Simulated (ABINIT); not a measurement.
# InAs (P6_3mc) in ABINIT: further runs

One crystal, InAs, is run at these levels: PBE, LDA; tasks: single point, relaxation of cell and atoms.

Everything below comes from runs of ABINIT 10.8.3 (patched build). Logs are shortened: lines on timing, memory, paths and dates and some standing lists are left out, and cuts for length are marked. The log counts tension as positive stress, the text compression.

## 1. Starting point

The structure is hexagonal, space group P6_3mc (No. 186). Conventional cell: a = 4.311 Å, b = 4.311 Å, c = 7.089 Å, α = 90.00°, β = 90.00°, γ = 120.00°. In (site symmetry 3m) has 4 As at 2.64 to 2.65 Å as nearest neighbours. As (site symmetry 3m) has 4 In at 2.64 to 2.65 Å as nearest neighbours.

Measurements of this composition are mostly on another form, of space group No. 216.

## 2. Single point, PBE

run.abi

```
# Pseudopotentials
pp_dirpath "./"
pseudos "In.upf, As.upf"

# Structure
acell 8.1473646477 8.1473646478 13.3958633024
rprim
     1.0000000000     0.0000000000     0.0000000000
    -0.5000000000     0.8660254038     0.0000000000
     0.0000000000     0.0000000000     1.0000000000
ntypat 2
znucl 49 33
natom 4
typat 1 1 2 2
xred
     0.3333333333     0.6666666667     0.0005881400
     0.6666666667     0.3333333333     0.5005881400
     0.3333333333     0.6666666667     0.3749118600
     0.6666666667     0.3333333333     0.8749118600

# Plane-wave basis
ecut 38.0

# k points
kptopt 1
ngkpt 5 5 3
nshiftk 1
shiftk 0.0 0.0 0.0

# Exchange and correlation
ixc 11

# Bands and occupations
nband 34
occopt 3
tsmear 0.00183747

# SCF cycle
nstep 100
tolvrs 1.0e-10

# Output
iomode 3
prtwf 0
prteig 0
prtebands 0
prtvol 2
prtden 1
prtvha 1
prtvclmb 1
prtpot 1
prtelf 1
```

Potentials or basis: PseudoDojo NC SR PBE v0.4.1 standard.

Command:

```bash
$ abinit run.abi > log 2>&1
```

run.abo:

```text
.Version 10.8.3 of ABINIT
 Symmetries : space group P6_3 m c (#186); Bravais hP (primitive hexag.)
================================================================================
 Values of the parameters that define the memory need of the present run
     intxc =       0    ionmov =       0      iscf =       7    lmnmax =       6
     lnmax =       6     mgfft =      80  mpssoang =       3    mqgrid =    3718
     natom =       4  nloc_mem =       1    nspden =       1   nspinor =       1
    nsppol =       1      nsym =      12    n1xccc =    2501    ntypat =       2
    occopt =       3   xclevel =       2
       mpw =        8632          nfft =      184320          nkpt =          10
================================================================================
================================================================================

--------------------------------------------------------------------------------
------------- Echo of variables that govern the present computation ------------
--------------------------------------------------------------------------------
 -outvars: echo values of preprocessed input variables --------
            acell      8.1473646477E+00  8.1473646478E+00  1.3395863302E+01 Bohr
              amu      1.14820000E+02  7.49215900E+01
             ecut      3.80000000E+01 Hartree
              ixc          11
         kptrlatt        5    0    0      0    5    0      0    0    3
          kptrlen      4.01875899E+01
            natom           4
            nband          34
            ngfft          48      48      80
             nkpt          10
            nstep         100
             nsym          12
           ntypat           2
           occopt           3
        prtebands           0
           prteig           0
           prtelf           1
           prtpot           1
         prtvclmb           1
           prtvha           1
           prtvol           2
            prtwf           0
            rprim      1.0000000000E+00  0.0000000000E+00  0.0000000000E+00
                      -5.0000000000E-01  8.6602540380E-01  0.0000000000E+00
                       0.0000000000E+00  0.0000000000E+00  1.0000000000E+00
          spgroup         186
           tolvrs      1.00000000E-10
           tsmear      1.83747000E-03 Hartree
            typat      1  1  2  2
           xangst     -1.7640030922E-11  2.4891877760E+00  4.1691983482E-03
                       2.1556998488E+00  1.2445938880E+00  3.5485619859E+00
                      -1.7640030922E-11  2.4891877760E+00  2.6576697851E+00
                       2.1556998488E+00  1.2445938880E+00  6.2020625727E+00
            xcart     -3.3334827296E-11  4.7038831727E+00  7.8786430427E-03
                       4.0736823238E+00  2.3519415863E+00  6.7058102942E+00
                      -3.3334827296E-11  4.7038831727E+00  5.0222680270E+00
                       4.0736823238E+00  2.3519415863E+00  1.1720199678E+01
             xred      3.3333333333E-01  6.6666666667E-01  5.8814000000E-04
                       6.6666666667E-01  3.3333333333E-01  5.0058814000E-01
                       3.3333333333E-01  6.6666666667E-01  3.7491186000E-01
                       6.6666666667E-01  3.3333333333E-01  8.7491186000E-01
            znucl       49.00000   33.00000

================================================================================

 chkinp: Checking input parameters for consistency.

================================================================================
== DATASET  1 ==================================================================

--- !DatasetInfo
iteration_state: {dtset: 1, }
dimensions: {natom: 4, nkpt: 10, mband: 34, nsppol: 1, nspinor: 1, nspden: 1, mpw: 8632, }
cutoff_energies: {ecut:  38.0, pawecutdg:  -1.0, }
electrons: {nelect:   5.60000000E+01, charge:   0.00000000E+00, occopt:   3.00000000E+00, tsmear:   1.83747000E-03, }
meta: {optdriver: 0, ionmov: 0, optcell: 0, iscf: 7, paral_kgb: 0, }
...

 Exchange-correlation functional for the present dataset will be:
  GGA: Perdew-Burke-Ernzerhof functional - ixc=11
  J.P.Perdew, K.Burke, M.Ernzerhof, PRL 77, 3865 (1996)

[... 169 lines left out ...]
  1.65E-18 1.78E-18 2.57E-17 2.45E-17 3.38E-18 6.27E-18 4.76E-18 3.45E-18
  3.24E-18 3.42E-18 2.80E-18 3.03E-18 1.53E-16 1.75E-16 2.64E-16 2.22E-16
  8.67E-16 9.89E-16 1.36E-15 7.95E-16 3.06E-15 2.17E-15 3.14E-15 1.16E-15
  4.18E-13 1.63E-04
 reduced coordinates (array xred) for    4 atoms
       0.333333333333      0.666666666667      0.000588140000
       0.666666666667      0.333333333333      0.500588140000
       0.333333333333      0.666666666667      0.374911860000
       0.666666666667      0.333333333333      0.874911860000
 rms dE/dt=  3.4749E-03; max dE/dt=  6.0025E-03; dE/dt below (all hartree)
    1       0.000000000000     -0.000000000000     -0.006034891483
    2       0.000000000000     -0.000000000000     -0.006034891483
    3       0.000000000000      0.000000000000      0.006002490782
    4      -0.000000000000      0.000000000000      0.006002490782

 cartesian coordinates (angstrom) at end:
    1     -0.00000000001764     2.48918777604255     0.00416919834819
    2      2.15569984876852     1.24459388802127     3.54856198594458
    3     -0.00000000001764     2.48918777604255     2.65766978513669
    4      2.15569984876852     1.24459388802127     6.20206257273307

 cartesian forces (hartree/bohr) at end:
    1     -0.00000000000000    -0.00000000000000     0.00044929475592
    2     -0.00000000000000     0.00000000000000     0.00044929475592
    3     -0.00000000000000    -0.00000000000000    -0.00044929475592
    4      0.00000000000000     0.00000000000000    -0.00044929475592
 frms,max,avg= 2.5940045E-04 4.4929476E-04   0.000E+00  0.000E+00  1.209E-06 h/b

 cartesian forces (eV/Angstrom) at end:
    1     -0.00000000000000    -0.00000000000000     0.02310366527118
    2     -0.00000000000000     0.00000000000000     0.02310366527118
    3     -0.00000000000000    -0.00000000000000    -0.02310366527118
    4      0.00000000000000     0.00000000000000    -0.02310366527118
 frms,max,avg= 1.3338907E-02 2.3103665E-02   0.000E+00  0.000E+00  6.219E-05 e/A
 length scales=  8.147364647700  8.147364647800 13.395863302400 bohr
              =  4.311399697555  4.311399697608  7.088785575193 angstroms
 Fermi (or HOMO) energy (hartree) =   0.14376   Average Vxc (hartree)=  -0.34446
 Eigenvalues (hartree) for nkpt=  10  k points:
 kpt#   1, nband= 34, wtk=  0.01333, kpt=  0.0000  0.0000  0.0000 (reduced coord)
  -1.14446   -1.14446   -1.14432   -1.14432   -1.14432   -1.14432   -1.14406   -1.14406
  -1.14406   -1.14406   -0.39087   -0.38698   -0.38684   -0.38684   -0.38619   -0.38619
  -0.38332   -0.38332   -0.38257   -0.38257   -0.28738   -0.23718   -0.06478    0.10638
   0.10638    0.13036    0.13983    0.14333    0.14333    0.16785    0.28087    0.28087
   0.29155    0.33719
      occupation numbers for kpt#   1
   2.00000    2.00000    2.00000    2.00000    2.00000    2.00000    2.00000    2.00000
   2.00000    2.00000    2.00000    2.00000    2.00000    2.00000    2.00000    2.00000
   2.00000    2.00000    2.00000    2.00000    2.00000    2.00000    2.00000    2.00000
   2.00000    1.99864    1.78981    1.11653    1.11653    0.00000    0.00000    0.00000
   0.00000    0.00000
 kpt#   2, nband= 34, wtk=  0.08000, kpt=  0.2000  0.0000  0.0000 (reduced coord)
  -1.14446   -1.14446   -1.14433   -1.14433   -1.14432   -1.14432   -1.14406   -1.14406
  -1.14406   -1.14405   -0.39157   -0.38835   -0.38655   -0.38641   -0.38561   -0.38559
  -0.38350   -0.38325   -0.38286   -0.38247   -0.27494   -0.22906   -0.06044    0.03980
   0.04929    0.08684    0.12296    0.12939    0.20122    0.21489    0.27913    0.30049
[... 88 lines left out ...]
   2.00000    2.00000    2.00000    2.00000    2.00000    2.00000    2.00000    2.00000
   2.00000    2.00000    2.00000    2.00000    0.00000    0.00000    0.00000    0.00000
   0.00000    0.00000
 kpt#  10, nband= 34, wtk=  0.16000, kpt=  0.4000  0.2000  0.3333 (reduced coord)
  -1.14446   -1.14445   -1.14433   -1.14433   -1.14432   -1.14432   -1.14406   -1.14406
  -1.14405   -1.14405   -0.39204   -0.39155   -0.38570   -0.38543   -0.38512   -0.38497
  -0.38339   -0.38314   -0.38289   -0.38265   -0.22795   -0.22116   -0.06623   -0.05703
   0.02950    0.05576    0.06879    0.08913    0.21792    0.24326    0.28796    0.29134
   0.31942    0.37371
      occupation numbers for kpt#  10
   2.00000    2.00000    2.00000    2.00000    2.00000    2.00000    2.00000    2.00000
   2.00000    2.00000    2.00000    2.00000    2.00000    2.00000    2.00000    2.00000
   2.00000    2.00000    2.00000    2.00000    2.00000    2.00000    2.00000    2.00000
   2.00000    2.00000    2.00000    2.00000    0.00000    0.00000    0.00000    0.00000
   0.00000    0.00000
 Total charge density [el/Bohr^3]
)     Maximum=    2.4088E+00  at reduced coord.    0.6667    0.3333    0.9250
)Next maximum=    2.4088E+00  at reduced coord.    0.3333    0.6667    0.4250
)     Minimum=    1.5275E-04  at reduced coord.    0.3333    0.6667    0.3750
)Next minimum=    1.5275E-04  at reduced coord.    0.6667    0.3333    0.8750
   Integrated=    5.6000E+01

--- !EnergyTerms
iteration_state     : {dtset: 1, }
comment             : Components of total free energy in Hartree
kinetic             :  2.36124328489430E+02
hartree             :  1.06253845881094E+02
xc                  : -8.76267223475519E+01
Ewald energy        : -1.83252608157264E+02
psp_core            :  7.88801254605741E+00
local_psp           : -2.90243686642358E+02
non_local_psp       : -1.34212296716129E+02
internal            : -3.45069126946722E+02
'-kT*entropy'       : -8.80071995517306E-05
total_energy        : -3.45069214953921E+02
total_energy_eV     : -9.38981168970859E+03
band_energy         : -3.10938606967448E+01
...

 Cartesian components of stress tensor (hartree/bohr^3)
  sigma(1 1)= -5.28580252E-05  sigma(3 2)=  0.00000000E+00
  sigma(2 2)= -5.28580258E-05  sigma(3 1)=  0.00000000E+00
  sigma(3 3)= -4.63798845E-05  sigma(2 1)=  7.22119424E-14

-Cartesian components of stress tensor (GPa)         [Pressure=  1.4916E+00 GPa]
- sigma(1 1)= -1.55513679E+00  sigma(3 2)=  0.00000000E+00
- sigma(2 2)= -1.55513681E+00  sigma(3 1)=  0.00000000E+00
- sigma(3 3)= -1.36454331E+00  sigma(2 1)=  2.12454870E-09

== END DATASET(S) ==============================================================
================================================================================

 -outvars: echo values of variables after computation  --------
            acell      8.1473646477E+00  8.1473646478E+00  1.3395863302E+01 Bohr
           etotal     -3.4506921495E+02
            fcart     -6.6098556763E-28 -7.6324039082E-29  4.4929475592E-04
                      -1.3219711353E-28  2.2897211723E-28  4.4929475592E-04
                      -1.3219711353E-28 -3.8162019539E-28 -4.4929475592E-04
                       9.2537979468E-28  2.2897211724E-28 -4.4929475592E-04
            rprim      1.0000000000E+00  0.0000000000E+00  0.0000000000E+00
                      -5.0000000000E-01  8.6602540380E-01  0.0000000000E+00
                       0.0000000000E+00  0.0000000000E+00  1.0000000000E+00
           strten     -5.2858025170E-05 -5.2858025786E-05 -4.6379884461E-05
                       0.0000000000E+00  0.0000000000E+00  7.2211942428E-14
           xangst     -1.7640030922E-11  2.4891877760E+00  4.1691983482E-03
                       2.1556998488E+00  1.2445938880E+00  3.5485619859E+00
                      -1.7640030922E-11  2.4891877760E+00  2.6576697851E+00
                       2.1556998488E+00  1.2445938880E+00  6.2020625727E+00
             xred      3.3333333333E-01  6.6666666667E-01  5.8814000000E-04
                       6.6666666667E-01  3.3333333333E-01  5.0058814000E-01
                       3.3333333333E-01  6.6666666667E-01  3.7491186000E-01
                       6.6666666667E-01  3.3333333333E-01  8.7491186000E-01
 Calculation completed.
```

Wall time 4.2 min (1 thread of Intel Xeon at 2.70GHz, shared host); peak memory 0.15 GiB.

Results:

```
Free energy                                           : -9389.8117 eV
Largest force                                         : 0.023 eV/Å
Band gap on the k mesh                                : none (metal or under the smearing width)
Valence electrons inside the program's atomic spheres : In 9.89; As 12.36
```

Forces on the atoms (eV/Å):
```
In   0.000  0.000  0.023
In   0.000  0.000  0.023
As   0.000  0.000 -0.023
As   0.000  0.000 -0.023
```

Levels at points of the mesh, in eV from the Fermi level:
```
           k point  band 25  band 26  band 27  band 28  band 29  band 30  band 31  band 32
(0.00, 0.00, 0.00)    -1.02    -0.36    -0.11    -0.01    -0.01     0.66     3.73     3.73
```

Caveat: the cutoff is too short for stress, so the log's stress isn't used; this crystal is a semiconductor, whose small gap the functional closes, so the metal is an error of the method.

(Continued in part 2 of 2.)
